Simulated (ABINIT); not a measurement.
A run of ABINIT 10.8.3 (patched build):

run.abi

```
# Pseudopotentials
pp_dirpath "./"
pseudos "Bi.GGA_PBE-JTH.xml, Te.GGA_PBE-JTH.xml, Se.GGA_PBE-JTH.xml"

# Structure
acell 3*1.0 Angstrom
rprim
     2.1609687617     1.2476358963    10.5855712543
    -2.1609687617     1.2476358963    10.5855712543
     0.0000000000    -2.4952717926    10.5855712543
ntypat 3
znucl 83 52 34
natom 5
typat 1 1 2 2 3
xred
     0.3917212400     0.3917212400     0.3917212400
     0.6082787600     0.6082787600     0.6082787600
     0.7804048700     0.7804048700     0.7804048700
     0.2195951300     0.2195951300     0.2195951300
     0.0000000000     0.0000000000     0.0000000000

# Plane-wave basis
ecut 408.170794 eV
pawecutdg 30.0

# k points
kptopt 1
ngkpt 6 6 6
nshiftk 1
shiftk 0.0 0.0 0.0

# Exchange and correlation
ixc -116133

# Bands and occupations
nband 29
occopt 3
tsmear 0.05 eV

# SCF cycle
nstep 100
tolvrs 1.0e-9

# Output
iomode 3
prtwf 0
prtden 0
prteig 0
prtebands 0
enunit 2
prtvol 2
```

Potentials or basis: JTH PAW PBE v2.0.

Launch:

```bash
$ abinit run.abi > log 2>&1
```

Hardware: 1 thread of Arm Neoverse V2, with other jobs on the host.

Task: Estimate the wall time of this run.

Result: Run time: 8.1 min on 1 thread of Arm Neoverse V2, on a shared host, peak memory 0.63 GiB. Counts: scf iterations 16, mpi ranks 1, k points 32, bands 29, plane waves 3235.
